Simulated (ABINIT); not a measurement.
Runs of ABINIT 10.8.3 (patched build) on MnAu. The structure is cubic, space group Pm-3m (No. 221). Conventional cell: a = 3.208 Å, b = 3.208 Å, c = 3.208 Å, α = 90.00°, β = 90.00°, γ = 90.00°. Around Au (site symmetry m-3m) lie 8 Mn at 2.78 Å. Mn (site symmetry m-3m) has 8 Au at 2.78 Å as nearest neighbours. The cell comes from a database or a generator and needn't be the stable form of this composition.

| task | level | potentials or basis | U | cell | k mesh | cutoff (eV) | smearing | bands in the sums | broadening (eV) | scissor shift (eV) | tensor components | cell freedom (optcell) | mesh quality | gap on the mesh (eV) | pressure (GPa) | moment (μB) |
| --- | --- | --- | --- | --- | --- | --- | --- | --- | --- | --- | --- | --- | --- | --- | --- | --- |
| single point | LDA | PseudoDojo NC SR LDA v0.4.1 standard | - | as given | 6 × 6 × 6 | 1252 | fermi-dirac 0.05 eV | - | - | - | - | - | not flagged | none | -11.8 | 3.96 |
| optical spectrum | LDA | PseudoDojo NC SR LDA v0.4.1 standard | - | as given | 12 × 12 × 12, shifted | 1252 | fermi-dirac 0.1 eV | 25 | 0.1 | 0 | [11] | - | not flagged | - | -11.2 | (b) |
| relaxation of cell and atoms | PBEsol | PseudoDojo NC SR PBEsol v0.4.1 standard | - | relaxed | 6 × 6 × 6 | 1306 | fermi-dirac 0.05 eV | - | - | - | - | 2 | not flagged | none | 0.0 | 3.91 |
| Hubbard U by linear response | LDA+U | JTH PAW LDA v2.0 | Mn d U = 0 eV | as given | 4 × 4 × 4 | 707 | fermi-dirac 0.136 eV | - | - | - | - | - | coarse | none | (a) | 4.13 |

Alike in all rows: spin collinear, ferromagnetic start.

Fill in the values left out.

(a) -11.5; (b) 4.07.

Caveats: some runs use coarse meshes; the intraband (Drude) term is left out (some runs); spectra need much finer meshes, so this one isn't converged (some runs); the shifted atom has its images in every cell, so this scalar value isn't converged in cell size and belongs to these projectors alone (some runs); the U is typed as a test and isn't derived for this compound (some runs).

A k mesh can miss the band edges, and the runs leave out spin-orbit coupling on Au.

A gap of «none» marks a metal or a gap under the smearing width.

Not every run made on this cell is shown here.

Time and hardware: 4 timed runs behind this (inputs of 2 atoms) took 24 s to 4 min of wall time each, on 1 to 4 threads or MPI ranks of Arm Neoverse V1 or Intel Xeon 6975P-C (Granite Rapids). Among them: LDA single point, 24 s on 4 MPI ranks; PBEsol cell relaxation, 4 min on 4 MPI ranks. Launch command of the longest: `mpirun --bind-to none -np 4 abinit run.abi > log 2>&1`. Each time covers all that its run computed. The hosts were shared, so the times are rough.
